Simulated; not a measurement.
## Calculated gradients around a point defect for KBr with Mg replacing K

Defect: Mg replacing K, cell charge +1, 32 atoms; a supercell of KBr (CsCl type, Pm-3m) built from a computed structure from the Materials Project (it need not be an observed phase), with all atoms left at the host's positions.

```cif
data_K15MgBr16
_symmetry_space_group_name_H-M 'Fm-3m'
_symmetry_Int_Tables_number 225
_cell_length_a 16.1740
_cell_length_b 16.1740
_cell_length_c 16.1740
_cell_angle_alpha 90.000
_cell_angle_beta 90.000
_cell_angle_gamma 90.000
loop_
_atom_site_label
_atom_site_type_symbol
_atom_site_symmetry_multiplicity
_atom_site_Wyckoff_symbol
_atom_site_fract_x
_atom_site_fract_y
_atom_site_fract_z
Mg Mg 4 a 0.0000 0.0000 0.0000
K2 K 24 d 0.0000 0.2500 0.2500
K5 K 8 c 0.2500 0.2500 0.2500
K8 K 24 e 0.2500 0.5000 0.5000
K12 K 4 b 0.5000 0.5000 0.5000
Br17 Br 32 f 0.1250 0.1250 0.1250
Br21 Br 32 f 0.3750 0.3750 0.3750
```

One atom of each set is listed; the run and its k-mesh use a cell of 32 atoms with edges of 11.44, 11.44, 11.44 Å.

The numbers come from a DFT calculation (PBE, plane waves and PAW, scalar-relativistic, 420 eV cutoff, Γ-centred 2×2×2 k-points, Fermi–Dirac smearing 0.01 eV, cell charge +1).

V_zz is the principal component of the electric field gradient with the largest magnitude, η = (V_xx − V_yy)/V_zz and C_Q = eQV_zz/h.

Moments used: Q(25Mg) = 199.4 mb; Q(79Br) = 308.7 mb; Q(39K) = 60.30 mb.

(1) What gradients do the nuclei at and around the defect feel?

Answers

(1) The run is not spin-polarised.

| site | atoms alike | distance (Å) | to the next image (Å) | V_zz (10²¹ V/m²) | η | C_Q (MHz) |
| --- | --- | --- | --- | --- | --- | --- |
| Mg | 1 | 0.00 | 11.44 | 0.00 | – | 0 |
| Br17 | 8 | 3.50 | 8.81 | 12.76 | 0.00 | 95.2 |
| K8 | 6 | 4.04 | 9.04 | 0.020 | 0.00 | 0.030 |
| K2 | 6 | 5.72 | 5.72 | -0.29 | 0.55 | -0.417 |
| Br21 | 8 | 6.71 | 6.71 | 0.25 | 0.00 | 1.88 |
| K5 | 2 | 7.00 | 7.00 | 0.00 | – | 0 |
| K12 | 1 | 8.09 | 8.09 | 0.00 | – | 0 |

In the pure host every site is cubic and has no gradient, so all of these come from the defect and its images; values under about 0.05 can also be numerical noise.

The impurity has 8 Br at 3.50 Å.

The defect repeats with the cell of 32 atoms, so it feels its images. K2, Br21, K5 and K12 lie about as near to a second image as to the first, so V_zz and η there (zeros too) aren't those beside a lone defect. A uniform background compensates the cell's charge. The neighbours have not yet relaxed around the defect (largest force 0.63 eV/Å), and relaxing can change the values around it severalfold.

Timing: the run behind this (32 atoms in its input) needed 59 s on one thread of Arm Neoverse V1. Launch command: `dft run input.yaml --threads 1 --pin off --max-ram 3072MiB --backend cpu --events-out ev --progress --plain --runs-dir out`. The machine was shared, so the time is rough. The program was a development build.
